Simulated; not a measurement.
Crystal: ZrS.

```
Zr S
1.0
     0.00000    2.62500    2.62500
     2.62500    0.00000    2.62500
     2.62500    2.62500    0.00000
Zr S
1 1
Direct
  0.00000 0.00000 0.00000
  0.50000 0.50000 0.50000
```

Base run:

```yaml
Program: an electronic-structure code
Functional: revPBE
Potentials_or_basis: all-electron LAPW, scalar-relativistic
Cutoff: 212 eV (chosen from the basis error)
Basis_error_allowed: 0.001 eV/atom
k_mesh: 9 × 9 × 9
Occupations: fermi-dirac, width 0.05 eV
Spin: no spin polarisation
```

Its results: pressure 0.2 GPa.

Problem. After a change of settings the same cell gave: pressure -6.4 GPa. Which change was it?
A. functional from revPBE to PBE; occupations from fermi-dirac, width 0.05 eV to gaussian, width 0.026 eV
B. functional from revPBE to RPBE
C. functional from revPBE to PBEsol

Solution. C.

PBEsol binds more tightly than revPBE, so the same cell stands under less pressure.

Cost: 7 timed runs behind this (inputs of 2 atoms) took 4.7 to 11 s of wall time each (median 5.3 s), on one thread of Arm Neoverse V2. The hosts were shared, so the times are rough. The program was a development build.
